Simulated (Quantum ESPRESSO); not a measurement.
# SiO2 (R32) in Quantum ESPRESSO: reference runs

How does SiO2 come out in PBE? The cell is run as given and disturbed.

All numbers are computed with Quantum ESPRESSO 7.5; they aren't measurements. Logs are shortened: lines on timing, memory, paths and dates and some standing lists are left out, and cuts for length are marked.

## Step 1: Starting point

Symmetry: R32, No. 155, trigonal system. Conventional cell: a = 7.951 Å, b = 7.951 Å, c = 7.850 Å, α = 90.00°, β = 90.00°, γ = 120.00°. Si (site symmetry 2) is surrounded by 4 O at 1.61 to 1.62 Å. O (site symmetry 2) is surrounded by 2 Si at 1.61 Å. O (site symmetry 2) has 2 Si at 1.62 Å as nearest neighbours.

The cell comes from a database or a generator and needn't be the stable form of this composition.

## Step 2: Single point, PBE

Contents of pw.in:

```
&CONTROL
  calculation = 'scf'
  prefix = 'pwscf'
  outdir = './tmp'
  pseudo_dir = './pseudo'
  tprnfor = .true.
  tstress = .true.
  disk_io = 'low'
/
&SYSTEM
  ibrav = 0
  celldm(1) = 8
  nat = 9
  ntyp = 2
  ecutwfc = 55
  ecutrho = 440
  nbnd = 33
  occupations = 'smearing'
  smearing = 'fd'
  degauss = 0.00367493
/
&ELECTRONS
  conv_thr = 1.8d-09
  electron_maxstep = 120
  mixing_beta = 0.5
/
ATOMIC_SPECIES
Si    28.0850 Si.pbe-n-rrkjus_psl.1.0.0.UPF
O     15.9990 O.pbe-n-kjpaw_psl.0.1.UPF
CELL_PARAMETERS alat
  0.9390928063389   0.5421854845382   0.6180686090334
 -0.9390928063389   0.5421854845382   0.6180686090334
  0.0000000000000  -1.0843709690763   0.6180686090334
ATOMIC_POSITIONS crystal
Si     0.2843290800    0.5000000000    0.7156709200
Si     0.5000000000    0.7156709200    0.2843290800
Si     0.7156709200    0.2843290800    0.5000000000
O      0.3335183350    0.6664816650    0.0000000000
O      0.6664816650    0.0000000000    0.3335183350
O      0.0000000000    0.3335183350    0.6664816650
O      0.6905117700    0.5000000000    0.3094882300
O      0.5000000000    0.3094882300    0.6905117700
O      0.3094882300    0.6905117700    0.5000000000
K_POINTS automatic
5 5 5 0 0 0
```

Contents of pp_density.in:

```
&INPUTPP
  prefix = 'pwscf'
  outdir = './tmp'
  filplot = 'density.dat'
  plot_num = 0
/
&PLOT
  nfile = 1
  filepp(1) = 'density.dat'
  iflag = 3
  output_format = 6
  fileout = 'density.cube'
/
```

Contents of pp_potential.in:

```
&INPUTPP
  prefix = 'pwscf'
  outdir = './tmp'
  filplot = 'potential.dat'
  plot_num = 11
/
&PLOT
  nfile = 1
  filepp(1) = 'potential.dat'
  iflag = 3
  output_format = 6
  fileout = 'potential.cube'
/
```

Potentials or basis: SSSP 1.3 efficiency PBE.

Run with:

```
> OMP_NUM_THREADS=1 pw.x -in pw.in > pw.out
> OMP_NUM_THREADS=1 pp.x -in pp_density.in > pp_density.out
> OMP_NUM_THREADS=1 pp.x -in pp_potential.in > pp_potential.out
```

pw.out:

```text
This program is part of the open-source Quantum ESPRESSO suite
     for quantum simulation of materials; please cite
         "P. Giannozzi et al., J. Phys.:Condens. Matter 21 395502 (2009);
         "P. Giannozzi et al., J. Phys.:Condens. Matter 29 465901 (2017);
         "P. Giannozzi et al., J. Chem. Phys. 152 154105 (2020);
     in publications or presentations arising from this work. More details at

     file O.pbe-n-kjpaw_psl.0.1.UPF: wavefunction(s)  2P renormalized
     Message from routine setup:
     using ibrav=0 with symmetry is DISCOURAGED, use correct ibrav instead

     G-vector sticks info
     --------------------
     sticks:   dense  smooth     PW     G-vecs:    dense   smooth      PW
     Sum        3473    1737    495               150807    53255    8137

     Using Slab Decomposition

     bravais-lattice index     =            0
     lattice parameter (alat)  =       8.0000  a.u.
     unit-cell volume          =     966.7503 (a.u.)^3
     number of atoms/cell      =            9
     number of atomic types    =            2
     number of electrons       =        48.00
     number of Kohn-Sham states=           33
     kinetic-energy cutoff     =      55.0000  Ry
     charge density cutoff     =     440.0000  Ry
     scf convergence threshold =      1.8E-09
     mixing beta               =       0.5000
     number of iterations used =            8  plain     mixing
     Exchange-correlation= SLA  PW   PBX  PBC
                           (   1   4   3   4   0   0   0)

     celldm(1)=   8.000000  celldm(2)=   0.000000  celldm(3)=   0.000000
     celldm(4)=   0.000000  celldm(5)=   0.000000  celldm(6)=   0.000000

     crystal axes: (cart. coord. in units of alat)
               a(1) = (   0.939093   0.542185   0.618069 )
               a(2) = (  -0.939093   0.542185   0.618069 )
               a(3) = (   0.000000  -1.084371   0.618069 )

     reciprocal axes: (cart. coord. in units 2 pi/alat)
               b(1) = (  0.532429  0.307398  0.539314 )
               b(2) = ( -0.532429  0.307398  0.539314 )
               b(3) = (  0.000000 -0.614796  0.539314 )

     PseudoPot. # 1 for Si read from file:
     Si.pbe-n-rrkjus_psl.1.0.0.UPF
     Pseudo is Ultrasoft + core correction, Zval =  4.0
     Generated using "atomic" code by A. Dal Corso  v.5.1
     Using radial grid of 1141 points,  6 beta functions with:
                l(1) =   0
                l(2) =   0
                l(3) =   1
                l(4) =   1
                l(5) =   2
                l(6) =   2
     Q(r) pseudized with 0 coefficients

     PseudoPot. # 2 for O  read from file:
     O.pbe-n-kjpaw_psl.0.1.UPF
     Pseudo is Projector augmented-wave + core cor, Zval =  6.0
     Generated using "atomic" code by A. Dal Corso  v.5.0.99 svn rev. 10869
     Shape of augmentation charge: BESSEL
     Using radial grid of 1095 points,  4 beta functions with:
                l(1) =   0
                l(2) =   0
                l(3) =   1
                l(4) =   1
     Q(r) pseudized with 0 coefficients

     atomic species   valence    mass     pseudopotential
     Si                4.00    28.08500     Si( 1.00)
     O                 6.00    15.99900     O ( 1.00)

      6 Sym. Ops. (no inversion) found

   Cartesian axes

     site n.     atom                  positions (alat units)
         1        Si     tau(   1) = (  -0.2025350  -0.3508009   0.9271029  )
         2        Si     tau(   2) = (  -0.2025350   0.3508009   0.9271029  )
         3        Si     tau(   3) = (   0.4050700   0.0000000   0.9271029  )
         4        O      tau(   4) = (  -0.3126835   0.5421855   0.6180686  )
         5        O      tau(   5) = (   0.6258881  -0.0003009   0.6180686  )
         6        O      tau(   6) = (  -0.3132047  -0.5418846   0.6180686  )
         7        O      tau(   7) = (   0.1789082   0.3098781   0.9271029  )
         8        O      tau(   8) = (   0.1789082  -0.3098781   0.9271029  )
         9        O      tau(   9) = (  -0.3578165   0.0000000   0.9271029  )

     number of k points=    19  Fermi-Dirac smearing, width (Ry)=  0.0037
                       cart. coord. in units 2pi/alat
        k(    1) = (   0.0000000   0.0000000   0.0000000), wk =   0.0160000
        k(    2) = (   0.0000000  -0.1229592   0.1078629), wk =   0.0960000
        k(    3) = (   0.0000000  -0.2459183   0.2157258), wk =   0.0960000
        k(    4) = (  -0.1064857  -0.0614796   0.2157258), wk =   0.0960000
        k(    5) = (  -0.1064857  -0.1844387   0.3235887), wk =   0.1920000
        k(    6) = (  -0.1064857   0.3073979  -0.1078629), wk =   0.1920000
[... 11 lines left out ...]
        k(   18) = (  -0.0000000  -0.0000000   0.6471773), wk =   0.0320000
        k(   19) = (  -0.0000000   0.4918366   0.2157258), wk =   0.0960000

     Dense  grid:   150807 G-vectors     FFT dimensions: (  72,  72,  72)

     Smooth grid:    53255 G-vectors     FFT dimensions: (  48,  48,  48)

     Initial potential from superposition of free atoms

     starting charge      47.9983, renormalised to      48.0000
     Starting wfcs are   36 randomized atomic wfcs

     Self-consistent Calculation

     iteration #  1     ecut=    55.00 Ry     beta= 0.50
     Davidson diagonalization with overlap
     ethr =  1.00E-02,  avg # of iterations =  3.7

     total energy              =    -284.47135923 Ry
     estimated scf accuracy    <       2.33780756 Ry

     iteration #  2     ecut=    55.00 Ry     beta= 0.50
     Davidson diagonalization with overlap
     ethr =  4.87E-03,  avg # of iterations =  2.0

     total energy              =    -285.19000749 Ry
     estimated scf accuracy    <       0.24186236 Ry

     iteration #  3     ecut=    55.00 Ry     beta= 0.50
     Davidson diagonalization with overlap
     ethr =  5.04E-04,  avg # of iterations =  6.7

     total energy              =    -285.20828245 Ry
     estimated scf accuracy    <       0.02818768 Ry

     iteration #  4     ecut=    55.00 Ry     beta= 0.50
     Davidson diagonalization with overlap
     c_bands:  1 eigenvalues not converged
     ethr =  5.87E-05,  avg # of iterations =  9.9

     total energy              =    -285.21291695 Ry
     estimated scf accuracy    <       0.01486892 Ry

     iteration #  5     ecut=    55.00 Ry     beta= 0.50
     Davidson diagonalization with overlap
     ethr =  3.10E-05,  avg # of iterations =  3.6
[... 24 lines left out ...]
     total energy              =    -285.21422584 Ry
     estimated scf accuracy    <       0.00000058 Ry

     iteration #  9     ecut=    55.00 Ry     beta= 0.50
     Davidson diagonalization with overlap
     ethr =  1.21E-09,  avg # of iterations =  2.0

     total energy              =    -285.21422589 Ry
     estimated scf accuracy    <       0.00000005 Ry

     iteration # 10     ecut=    55.00 Ry     beta= 0.50
     Davidson diagonalization with overlap
     ethr =  1.07E-10,  avg # of iterations =  2.0

     total energy              =    -285.21422590 Ry
     estimated scf accuracy    <          7.5E-09 Ry

     iteration # 11     ecut=    55.00 Ry     beta= 0.50
     Davidson diagonalization with overlap
     ethr =  1.56E-11,  avg # of iterations =  2.4

     End of self-consistent calculation

          k = 0.0000 0.0000 0.0000 (  6677 PWs)   bands (ev):

   -19.0202 -17.4641 -17.4641 -17.0391 -16.8764 -16.8764  -7.9225  -7.9225
    -5.2862  -4.5894  -4.5894  -4.2000  -3.3547  -2.2435  -2.2435  -1.4753
    -1.4122  -1.4122  -1.3508  -0.4771  -0.4771  -0.0149  -0.0149   0.3218
     6.0477   9.6429   9.6808   9.8419   9.8420  10.6000  10.6001  11.5195
    11.5504

          k = 0.0000-0.1230 0.1079 (  6668 PWs)   bands (ev):

   -18.9530 -17.7502 -17.2799 -17.0232 -16.9199 -16.8328  -8.2403  -7.4074
    -5.2831  -4.7026  -4.5415  -4.2618  -3.3355  -2.2958  -2.1517  -1.6719
    -1.4157  -1.3981  -1.2912  -0.5255  -0.4632  -0.2529   0.1277   0.2444
     6.4182   9.2785   9.5953   9.9804  10.1124  10.5585  10.9005  11.3687
    11.4884

          k = 0.0000-0.2459 0.2157 (  6642 PWs)   bands (ev):

   -18.8080 -18.0278 -17.2109 -16.9859 -16.9281 -16.8288  -8.3817  -6.8581
    -5.3471  -4.8326  -4.5221  -4.3803  -3.3094  -2.3492  -2.0456  -1.9390
    -1.3636  -1.3313  -1.2651  -0.6511  -0.5044  -0.4335   0.0696   0.2761
     7.3190   8.5104   9.2728  10.0157  10.6159  10.8315  11.3808  11.4680
    11.6149

          k =-0.1065-0.0615 0.2157 (  6650 PWs)   bands (ev):

   -18.8593 -17.9610 -17.1960 -16.9813 -16.9697 -16.8072  -8.4103  -6.9615
    -5.4092  -4.6939  -4.4649  -4.4160  -3.3281  -2.2919  -2.0671  -1.8580
    -1.4335  -1.3796  -1.2314  -0.5831  -0.4754  -0.4008   0.0582   0.2666
     6.8585   9.1338   9.5639   9.9471  10.2866  10.7012  10.9737  11.3384
    11.5580

          k =-0.1065-0.1844 0.3236 (  6656 PWs)   bands (ev):

   -18.7172 -18.1186 -17.2706 -16.9925 -16.8995 -16.8159  -8.3248  -6.6166
    -5.5505  -4.8070  -4.5573  -4.4077  -3.3123  -2.3589  -2.1130  -1.9164
    -1.4340  -1.3531  -1.0979  -0.6835  -0.5842  -0.4173  -0.0616   0.2778
     7.7449   8.4995   9.3233   9.9585  10.4333  10.9159  11.2192  11.6421
    11.7447

          k =-0.1065 0.3074-0.1079 (  6670 PWs)   bands (ev):

   -18.7742 -17.9622 -17.3821 -17.0037 -16.8640 -16.8376  -8.1000  -7.0105
    -5.2758  -4.9438  -4.6691  -4.2824  -3.3021  -2.4063  -2.0541  -1.9824
    -1.4334  -1.3203  -1.1421  -0.6337  -0.5296  -0.3551  -0.0507   0.2257
     7.4348   8.7858   9.3252   9.9999  10.3470  10.7211  11.2919  11.6206
    11.7931
[... 59 lines left out ...]
   -18.4880 -18.1997 -17.5442 -17.0015 -16.8602 -16.7998  -7.7629  -6.6230
    -5.7514  -4.9958  -4.6583  -4.3333  -3.3428  -2.4929  -2.1520  -1.9260
    -1.4941  -1.3618  -0.8171  -0.6748  -0.6341  -0.4726  -0.2517   0.1337
     8.6374   9.0045   9.1374   9.8856  10.1606  10.5147  11.1844  12.0239
    12.0624

          k =-0.1065 0.4304 0.1079 (  6652 PWs)   bands (ev):

   -18.5743 -18.0250 -17.6327 -16.9936 -16.8516 -16.8195  -7.6495  -6.8805
    -5.5599  -5.0024  -4.7216  -4.3144  -3.2967  -2.4738  -2.0728  -1.9863
    -1.5883  -1.2666  -0.9430  -0.6435  -0.5852  -0.4847  -0.1615  -0.0046
     8.1915   9.1619   9.5015   9.8689  10.2645  10.6491  11.2629  11.8244
    12.1116

          k =-0.1065 0.3074 0.2157 (  6649 PWs)   bands (ev):

   -18.6932 -18.0331 -17.4374 -16.9845 -16.8734 -16.8265  -8.0814  -6.7544
    -5.4970  -4.8954  -4.5956  -4.3925  -3.2835  -2.3777  -2.0491  -1.9579
    -1.5720  -1.2486  -1.1195  -0.6389  -0.5313  -0.4826  -0.0669   0.0832
     7.7831   8.7432   9.6272   9.9052  10.5166  10.8035  11.1185  11.6784
    11.8991

          k = 0.3195 0.1844-0.3236 (  6668 PWs)   bands (ev):

   -18.5400 -18.1182 -17.5704 -16.9857 -16.8465 -16.8321  -7.8564  -6.4869
    -5.8135  -4.9500  -4.5703  -4.4475  -3.2798  -2.4297  -2.0795  -1.9468
    -1.6480  -1.2267  -0.9217  -0.6964  -0.6062  -0.5309  -0.1800  -0.0128
     8.4908   8.7424   9.4165  10.2103  10.2836  10.8344  11.2338  11.7248
    12.1934

          k =-0.0000-0.0000 0.6472 (  6657 PWs)   bands (ev):

   -18.2750 -18.2314 -17.7827 -16.9932 -16.8529 -16.8058  -7.1882  -6.8876
    -5.8462  -5.0900  -4.6741  -4.3384  -3.3354  -2.4936  -2.1143  -1.9611
    -1.6437  -1.2091  -0.6863  -0.6256  -0.6255  -0.6086  -0.4172  -0.1163
     8.9771   9.2240   9.5412  10.2121  10.3055  10.3652  10.7535  12.1575
    12.2689

          k =-0.0000 0.4918 0.2157 (  6675 PWs)   bands (ev):

   -18.3882 -18.0569 -17.8415 -16.9872 -16.8428 -16.8242  -7.3981  -6.5806
    -5.9645  -5.0784  -4.5874  -4.4170  -3.2916  -2.4575  -2.0466  -2.0096
    -1.7332  -1.0203  -0.8901  -0.6333  -0.6093  -0.5604  -0.3825  -0.2457
     8.7428   9.2459   9.8232   9.9779  10.5112  10.7110  10.9604  11.6056
    12.3076

     the Fermi energy is     4.7257 ev

!    total energy              =    -285.21422590 Ry
     estimated scf accuracy    <          1.3E-09 Ry
     smearing contrib. (-TS)   =      -0.00000000 Ry
     internal energy E=F+TS    =    -285.21422590 Ry

     The total energy is F=E-TS. E is the sum of the following terms:
     one-electron contribution =    -167.97780735 Ry
     hartree contribution      =     106.60329206 Ry
     xc contribution           =     -64.41906810 Ry
     ewald contribution        =    -102.43559563 Ry
     one-center paw contrib.   =     -56.98504688 Ry

     convergence has been achieved in  11 iterations

     Forces acting on atoms (cartesian axes, Ry/au):

     atom    1 type  1   force =     0.00280257    0.00485420   -0.00000000
     atom    2 type  1   force =     0.00280257   -0.00485420    0.00000000
     atom    3 type  1   force =    -0.00560515    0.00000000    0.00000000
     atom    4 type  2   force =    -0.01313922   -0.00000000    0.00000000
     atom    5 type  2   force =     0.00656961    0.01137889   -0.00000000
     atom    6 type  2   force =     0.00656961   -0.01137889    0.00000000
     atom    7 type  2   force =     0.00888465    0.01538867   -0.00000000
     atom    8 type  2   force =     0.00888465   -0.01538867    0.00000000
     atom    9 type  2   force =    -0.01776931   -0.00000000   -0.00000000

     Total force =     0.039489     Total SCF correction =     0.000084

     Computing stress (Cartesian axis) and pressure

          total   stress  (Ry/bohr**3)                   (kbar)     P=       44.27
   0.00029471   0.00000000   0.00000000           43.35        0.00        0.00
   0.00000000   0.00029471  -0.00000000            0.00       43.35       -0.00
   0.00000000  -0.00000000   0.00031335            0.00       -0.00       46.10

=------------------------------------------------------------------------------=
   JOB DONE.
=------------------------------------------------------------------------------=
```

Run time: 2 min. Hardware: 1 thread of Arm Neoverse V1, shared host; peak memory 0.63 GiB.

What came out:

* Free energy: -3880.5372 eV
* Pressure: 4.4 GPa
* Largest force: 0.457 eV/Å
* Band gap on the k mesh: 5.70 eV, indirect (least direct gap 5.73 eV)

Forces in eV/Å, atoms in the order of the input:
```
Si   0.072  0.125  0.000
Si   0.072 -0.125  0.000
Si  -0.144  0.000  0.000
O   -0.338  0.000  0.000
O    0.169  0.293  0.000
O    0.169 -0.293  0.000
O    0.228  0.396  0.000
O    0.228 -0.396  0.000
O   -0.457  0.000  0.000
```

Levels at points of the mesh, in eV from the valence-band top:
```tsv
k point	band 20	band 21	band 22	band 23	band 24	band 25	band 26	band 27	band 28	band 29
(0.00, 0.00, 0.00)	-0.82	-0.82	-0.36	-0.36	-0.02	5.70	9.30	9.34	9.50	9.50
```

Caveat: an odd mesh through Γ misses points on the zone boundary, where band edges often lie.

## Step 3: Single point, PBE (atoms moved at random, drawn with an rms of 0.05 Å)

Contents of pw.in:

```
&CONTROL
  calculation = 'scf'
  prefix = 'pwscf'
  outdir = './tmp'
  pseudo_dir = './pseudo'
  tprnfor = .true.
  tstress = .true.
  disk_io = 'nowf'
/
&SYSTEM
  ibrav = 0
  nat = 9
  ntyp = 2
  ecutwfc = 55
  ecutrho = 440
  nbnd = 33
  occupations = 'smearing'
  smearing = 'fd'
  degauss = 0.00367493
/
&ELECTRONS
  conv_thr = 1.8d-09
  electron_maxstep = 120
  mixing_beta = 0.5
/
ATOMIC_SPECIES
Si    28.0850 Si.pbe-n-rrkjus_psl.1.0.0.UPF
O     15.9990 O.pbe-n-kjpaw_psl.0.1.UPF
CELL_PARAMETERS angstrom
   3.9755720963    2.2952976200    2.6165425814
  -3.9755720963    2.2952976200    2.6165425814
   0.0000000000   -4.5905952400    2.6165425814
ATOMIC_POSITIONS crystal
Si     0.2980890000    0.5110380000    0.7171630000
Si     0.5019950000    0.7227960000    0.2819170000
Si     0.7249980000    0.2819900000    0.5059810000
O      0.3288280000    0.6644120000   -0.0022880000
O      0.6568850000   -0.0058240000    0.3173690000
O      0.0031640000    0.3367770000    0.6622630000
O      0.6933370000    0.4973980000    0.3190040000
O      0.4936800000    0.3111360000    0.6927620000
O      0.3165210000    0.6912430000    0.5048290000
K_POINTS automatic
5 5 5 0 0 0
```

Potentials or basis: SSSP 1.3 efficiency PBE.

Run with:

```
> OMP_NUM_THREADS=1 pw.x -in pw.in > pw.out
```

Wall time 5.2 min (1 thread of Arm Neoverse V1, shared host); peak memory 0.78 GiB.

It converged, with:

```yaml
Free_energy: -3880.0130 eV
Pressure: 6.2 GPa
Largest_force: 4.456 eV/Å
Band_gap_on_the_k_mesh: 5.64 eV, indirect (least direct gap 5.70 eV)
```

Forces in eV/Å, atoms in the order of the input:
```
Si  -0.481 -1.643 -2.369
Si   2.248 -2.283 -2.588
Si  -1.508 -0.504 -1.981
O   -0.556 -0.958  1.419
O   -1.420  1.590  3.912
O    1.314 -0.044  1.616
O   -1.274  1.163 -0.153
O    2.942  0.653  0.091
O   -1.265  2.025  0.053
```

Stress tensor (GPa, compression positive):
```
 4.58 -2.76 -0.33
-2.76  6.96  0.72
-0.33  0.72  7.02
```

Levels at points of the mesh, in eV from the valence-band top:
```csv
k point,band 21,band 22,band 23,band 24,band 25,band 26,band 27,band 28
"(0.00, 0.00, 0.00)",-0.61,-0.43,-0.26,-0.07,5.64,9.00,9.25,9.50
```

Caveat: an odd mesh through Γ misses points on the zone boundary, where band edges often lie.
